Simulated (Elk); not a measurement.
# Moving the functional in Li2Se

```
Se Li
1.0
     0.00000    3.00250    3.00250
     3.00250    0.00000    3.00250
     3.00250    3.00250    0.00000
Se Li
1 2
Direct
  0.00000 0.00000 0.00000
  0.75000 0.75000 0.75000
  0.25000 0.25000 0.25000
```

Kept alike: task band structure; k mesh 8 × 8 × 8; occupations fermi-dirac, width 0.05 eV; no spin polarisation. Program: Elk, all-electron APW+lo. The mesh is that of the run's cell of 3 atoms. No spin-orbit coupling.

| functional | band gap (eV) |
| --- | --- |
| LDA | 2.816 |
| PBEsol | 2.848 |
| TB-mBJ | 4.130 |

Spin-orbit coupling, left out here, moves the band edges of heavy atoms and can close or invert small gaps. Gaps are the smaller of the mesh's and the band path's.

Q: What does the functional change here?

A: The band gap runs from 2.816 (LDA) to 4.130 eV (TB-mBJ).

Wall times with 3 atoms in the input: LDA band structure, 8.5 s; PBEsol band structure, 8.8 s; TB-mBJ band structure, 31 s. They ran on 8 threads of Arm Neoverse V2. The times give a sense of scale, and aren't a controlled comparison. The hosts were shared with other jobs.
